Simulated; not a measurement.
**NbRh: relaxation by PAW and LAPW**

Where does NbRh settle (atoms shaken by about 0.15 Å, then relaxed with the cell), by PAW and LAPW? Both runs start alike, so that frozen cores can be judged against all electrons.

Method: DFT r²SCAN, scalar-relativistic.

## (1) The structure to begin with

It takes space group P1 (No. 1, triclinic). The conventional cell has a = 2.842 Å, b = 2.842 Å, c = 3.809 Å, α = 90.00°, β = 90.00°, γ = 90.00°. Nb (site symmetry 1) is surrounded by 8 Rh at 2.57 to 2.97 Å and 4 Nb at 2.84 Å. Around Rh (site symmetry 1) lie 8 Nb at 2.57 to 2.97 Å and 4 Rh at 2.84 Å.

Coordinates:

```cif
data_structure
_symmetry_space_group_name_H-M 'P1'
_symmetry_Int_Tables_number 1
_cell_length_a 2.8420
_cell_length_b 2.8420
_cell_length_c 3.8090
_cell_angle_alpha 90.000
_cell_angle_beta 90.000
_cell_angle_gamma 90.000
_cell_volume 30.77
loop_
_atom_site_label
_atom_site_type_symbol
_atom_site_symmetry_multiplicity
_atom_site_Wyckoff_symbol
_atom_site_fract_x
_atom_site_fract_y
_atom_site_fract_z
_atom_site_occupancy
Nb1 Nb 1 a 0.03222 0.97499 0.04362 1
Rh1 Rh 1 a 0.48086 0.48822 0.50177 1
```

The file gives the conventional cell by its symmetry; the runs use the cell typed in the input.

Atoms are numbered in the order of the input: Nb1, Rh2.

## (2) PAW with frozen cores

The input, input.yaml:

```yaml
crystal:
  lattice:
    - [2.842, 0.0, 0.0]
    - [0.0, 2.842, 0.0]
    - [0.0, 0.0, 3.809]
  atoms:
    - { symbol: Nb, position: [0.03221557, -0.0250067, 0.04361843] }
    - { symbol: Rh, position: [0.48085899, 0.48822124, 0.50176765] }
kpoints:
  mp_grid: { grid: [8, 8, 6] }
scf:
  occupations: { method: fermi_dirac, width: 0.05 }
hamiltonian:
  xc: r2scan
  pseudopotentials: { kind: paw }
output:
  forces: true
  stress: true
  efg: { contact_densities: true }
  write_density: true
  write_potential: true
  elf: true
  volumetric_format: npy
relax:
  f_tol: 0.01
  max_steps: 80
  cell: {}
```

Started as:

```
dft run input.yaml --threads 1 --pin off --max-ram 2048MiB --backend cpu --events-out ev --progress --plain --runs-dir out
```

## (4) All-electron LAPW

input.yaml: that of step 2 with these lines changed.

```diff
@@ -14,3 +14,3 @@
   xc: r2scan
-  pseudopotentials: { kind: paw }
+  pseudopotentials: { kind: all_electron, lapw: { basis_error: 0.001 } }
 output:
@@ -18,7 +18,2 @@
   stress: true
-  efg: { contact_densities: true }
-  write_density: true
-  write_potential: true
-  elf: true
-  volumetric_format: npy
 relax:
```

(Steps that only read results are left out.)

**Question.** What will these runs give? Wanted: PAW: cell; PAW: volume; PAW: energy gained; PAW: accepted moves; PAW: space group; LAPW: cell; LAPW: volume; LAPW: energy gained; LAPW: accepted moves.

The runs gave:

| quantity | value |
| --- | --- |
| PAW: cell | a = 2.859 Å, b = 2.859 Å, c = 3.825 Å, α = 90.00°, β = 90.00°, γ = 89.99° |
| PAW: volume | 15.627 Å³/atom |
| PAW: energy gained | 86.5 meV/atom |
| PAW: accepted moves | 5 |
| PAW: space group | P1 → P4/mmm |
| LAPW: cell | a = 2.859 Å, b = 2.859 Å, c = 3.825 Å, α = 90.00°, β = 90.00°, γ = 89.99° |
| LAPW: volume | 15.630 Å³/atom |
| LAPW: energy gained | 86.6 meV/atom |
| LAPW: accepted moves | 5 |
| LAPW: space group | P1 → P4/mmm |

In words: By PAW the volume changes by +1.6 % in 5 moves, and the energy falls by 86.5 meV/atom. PAW's final volume lies -0.02 % from LAPW's, and its energy gain differs from LAPW's by -0.1 meV/atom. LAPW took about 4 times as long as PAW (10 min against 2.9 min, on a shared host and with the outputs that each input asks for).

Hardware used for the timed runs behind this: one thread of AMD EPYC 7R43 (Zen 3). The machines were shared with other jobs. The program was a development build.
